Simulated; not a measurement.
# BeS (F-43m): gap, valleys and masses

```xyz
2
Lattice="0.0000 2.4190 2.4190 2.4190 0.0000 2.4190 2.4190 2.4190 0.0000" Properties=species:S:1:pos:R:3 pbc="T T T"
Be    0.0000    0.0000    0.0000
S     3.6284    3.6284    3.6284
```

Conventional cell: a = 4.838 Å, b = 4.838 Å, c = 4.838 Å, α = 90.00°, β = 90.00°, γ = 90.00°. Around Be (atom 1) lie 4 S at 2.09 Å. S (atom 2) has 4 Be at 2.09 Å as nearest neighbours.

Level of theory, where no other is named: PBEsol, all-electron LAPW, scalar-relativistic. k mesh 8×8×8, fixed occupations, basis error target 1 meV/atom. The cell was relaxed by PAW under this functional.

Extrema are searched on a 14×14×14 mesh and refined by Newton steps; masses come from band slopes 0.005 Å⁻¹ away, 1/m* = (1/ħ²) d²E/dk², negative for holes (the finite step makes the lightest masses up to about 3 % heavy). k is in units of the reciprocal vectors.

Task: Where are the band edges, and is the gap direct?

Result: The valence maximum lies at Gamma (0.000, 0.000, 0.000) and the conduction minimum at X (0.000, -0.500, -0.500), so the Kohn-Sham gap of 2.909 eV is indirect; the least direct gap on the mesh is 5.575 eV.

Task: What are the electron masses at the edge?

Result: The principal masses are 0.28, 0.28, 0.798 mₑ. One valley has a density-of-states mass (m₁m₂m₃)^(1/3) = 0.397; 3 valleys give N^(2/3) times that, 0.826; the direction-averaged conductivity mass 3/Σ(1/mᵢ) is 0.357 mₑ.

Task: Several bands lie at or near the hole edge, or its surface isn't an ellipsoid. What are the masses by direction?

Result: 

| direction | branch from the edge | its level at the point (eV from the edge) | m*/mₑ |
| --- | --- | --- | --- |
| 100 | 1 | 0.000 | -0.547 |
| 100 | 2 | 0.000 | -0.547 |
| 100 | 3 | 0.000 | -0.332 |
| 110 | 1 | 0.000 | -4.32 |
| 110 | 2 | 0.000 | -0.547 |
| 110 | 3 | 0.000 | -0.217 |
| 111 | 1 | 0.000 | -1.31 |
| 111 | 2 | 0.000 | -1.31 |
| 111 | 3 | 0.000 | -0.194 |
| 11-2 | 1 | 0.000 | -1.61 |
| 11-2 | 2 | 0.000 | -0.772 |
| 11-2 | 3 | 0.000 | -0.21 |

Task: Along the Cartesian direction 011 the conduction slope is 0.1361 eV·Å one step out. What is it four steps out, and what does that say?

Result: 0.5418 eV·Å, 3.982 times the first; a parabola would give 4, so the band is nearly parabolic here.

Task: What electronic dielectric constant and refractive index follow from the same bands (independent particles)?

Result: ε∞ = (5.89, 5.89, 5.89), so n ≈ √ε∞ = 2.43 (mean over directions) well under the gap and the normal reflectivity is ((n − 1)/(n + 1))² = 0.173. Local fields, left out here, lower ε∞ by several per cent.

Task: What gap does PAW give in the same cell?

Result: 2.908 eV, -1 meV from the LAPW value.

Task: Cells strained by ±0.5 % (all lengths, zz alone, equal engineering shears γ in yz, zx, xy; ions relaxed) give deformation potentials. How do the edge levels move, in eV per unit strain against the centre of the top valence set?

Result: 

```tsv
point	k	side	bands	level (eV)	d/dlnV	d/dε_zz	d/dγ	split/ε_zz	split/γ
Gamma	0.00 0.00 0.00	valence	3	0.000	0.00	0.00	0.00*	5.38	11.85
X	0.00 -0.50 -0.50	valence	2	-2.695	3.50	0.81	0.00*	1.61	13.22
X	0.00 -0.50 -0.50	conduction	1	2.909	2.28	-0.34	0.00*	–	–
X	-0.50 -0.50 0.00	valence	2	-2.695	3.50	8.89	0.00*	0.00	13.22
X	-0.50 -0.50 0.00	conduction	1	2.909	2.28	7.50	0.00*	–	–
L	0.00 0.50 0.00	valence	2	-1.052	1.40	1.40	-2.72	9.27	5.22
L	0.00 0.50 0.00	conduction	1	5.384	-3.55	-3.55	-4.02	–	–
L	0.50 0.50 0.50	valence	2	-1.052	1.40	1.40	8.15	9.27	0.00
L	0.50 0.50 0.50	conduction	1	5.384	-3.55	-3.55	12.05	–	–
```

For the triplet at Γ the single level moves against the pair by 3bε_zz and by 3√3 d (γ/2), so b = -1.79 eV and d = -4.56 eV.

Sets with another level within 0.15 eV are left out, since it mixes in under strain; the reference set stays in any case. Entries marked * vanish by symmetry to first order; what they show is the residue of the finite step. These cells use a basis error target of 0.5 meV/atom.

Caveats: semilocal gaps are low, and what follows the gap (onsets, screening, light masses) shifts with it; without spin-orbit coupling, bands that meet at the valence top are not the light and heavy holes of experiment; the frozen-core PAW files of the compared runs were fitted under PBE, their cores solved anew for this functional.

Timing: 12 timed runs behind this (inputs of 2 atoms) needed 1.5 to 28 s of wall time each (median 10 s), on one thread of Arm Neoverse V1. For example: PBEsol band structure, 23 s. Launch command: `dft run input.yaml --threads 1 --pin off --max-ram 3072MiB --backend cpu --events-out ev --progress --plain --runs-dir out`. The hosts were shared with other jobs. The program was a development build.
